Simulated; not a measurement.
LaSi3Rh:

```
La Rh Si
1.0
    -2.13487    2.13487    4.93463
     2.13487   -2.13487    4.93463
     2.13487    2.13487   -4.93463
La Rh Si
1 1 3
Cartesian
  0.0000 0.0000 9.8643
  0.0000 0.0000 6.4597
  0.0000 2.1349 2.5859
  2.1349 0.0000 2.5859
  0.0000 0.0000 4.0655
```

The cell is a database's computed one.

Base run:

- Program: an electronic-structure code
- Functional: revPBE
- Potentials or basis: built-in PAW
- Cutoff: 420 eV (not typed: the program's choice for these potentials)
- k mesh: 9 × 9 × 9
- Occupations: fermi-dirac, width 0.05 eV
- Spin: no spin polarisation

Its results: band gap on the k mesh none (metal or under the smearing width); pressure 2.7 GPa; largest force 0.098 eV/Å.

Question: The run is repeated on the same cell with these changes: functional from revPBE to RPBE. What comes out?

Answer: Band gap on the k mesh none (metal or under the smearing width); pressure 3.3 GPa; largest force 0.109 eV/Å.

Caveats: spin-orbit coupling is left out, which moves the levels of the heavy elements; the PAW data sets come from PBE, with cores solved anew for the run's functional, which leaves a small shift of forces and pressure.

Wall times with 5 atoms in the input: RPBE band structure, 9.2 s; revPBE band structure, 11 s. They ran on 2 threads of AMD EPYC 9R45 (Zen 5). Each time covers all that its run computed. The hosts were shared, and the program was a development build.
